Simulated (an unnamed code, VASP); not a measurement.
**One calculation of MgSe, two programs**

```
Mg Se
1.0
     2.64416    2.64416    0.00000
    -2.64416    2.64416    0.00000
     0.00000    0.00000    5.64906
Mg Se
2 2
Direct
  0.00000 0.00000 0.00000
  0.50000 0.50000 0.50000
  0.50000 0.50000 0.00000
  0.00000 0.00000 0.50000
```

Change from the starting cell: biaxial strain in the a-b plane, c and atoms relaxed: -4.0 %.

Alike in both runs: functional PBE; k mesh 8 × 8 × 6; occupations gaussian, width 0.02 eV; no spin polarisation.

The unnamed code relaxed the structure, and its values are those at the end. VASP's run is a single point on that final structure, the one shown.

```csv
,VASP,unnamed code
version,VASP 6.6.1,unnamed code
potentials or method,"VASP PAW PBE potentials, release 64 (Mg, Se)","scalar-relativistic, plane waves, PAW"
plane-wave cutoff (eV),520,420
valence electrons in the cell,16,52
```

VASP gave:

- gap on the k mesh at the Fermi level (eV): 1.59
- least direct gap on the mesh (eV): 1.94
- pressure (GPa): 4.3

Task: Which values does the unnamed code return?

Result: gap on the k mesh at the Fermi level (eV): 1.61; least direct gap on the mesh (eV): 1.96; pressure (GPa): 4.4.

The two sets of potentials don't hold the same shells in valence.

A k mesh can miss the band edges.

Cost of the runs:

|  | unnamed code | VASP |
| --- | --- | --- |
| wall time | 44 s | not given |
| run on | 1 thread | 1 core |
| processor | Arm Neoverse N1 | Intel Xeon Platinum 8488C (Sapphire Rapids) |
| launch command | `dft run input.yaml --threads 1 --pin off --max-ram 1331MiB --backend cpu --events-out ev --progress --plain --runs-dir out` | `mpirun -np 1 vasp_std > vasp.out` |

Each time is that of a single run on a shared host, so it is rough. The unnamed code's time covers its whole relaxation, of 3 steps. The unnamed code was a development build. These times show the scale of the cost.
